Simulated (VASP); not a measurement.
Runs of VASP 6.6.1 on TiS. The structure is hexagonal, space group P-6m2 (No. 187). The conventional cell has a = 3.189 Å, b = 3.189 Å, c = 3.177 Å, α = 90.00°, β = 90.00°, γ = 120.00°. Around Ti (site symmetry -6m2) lie 6 S at 2.43 Å. Around S (site symmetry -6m2) lie 6 Ti at 2.43 Å. The cell comes from a database or a generator and needn't be the stable form of this composition.

```tsv
task	cell	cutoff (eV)	gap on the mesh (eV)	pressure (GPa)
single point	P-6m2, 13.99 Å³/atom	520	none	(a)
relaxation of shape and atoms at fixed volume	relaxed at fixed volume	600	none	-10.7
single point	P-6m2, 16.37 Å³/atom	520	none	-10.7
single point	P-6m2, 13.1 Å³/atom	520	none	23.3
```

Alike in all rows: level PBE; potentials or basis VASP PAW PBE potentials, release 64 (Ti_sv, S); no spin polarisation; k mesh 15 × 15 × 14; smearing gaussian 0.1 eV.

Question: Estimate the missing entries.

Answer: (a) 9.9.

Caveats: so large a pressure means that the cell lies far from this level's equilibrium, or that cutoff or potentials fall short (some runs).

A gap of «none» marks a metal or a gap under the smearing width.

Wall times with 2 atoms in the input: PBE single point (3 runs), 23 to 72 s each; PBE cell relaxation, 2.9 min. They ran on one MPI rank of Intel Xeon 6975P-C (Granite Rapids). Launch command: `mpirun -np 1 vasp_std > vasp.out`. The times give a sense of scale, and aren't a controlled comparison. The hosts were shared with other jobs.
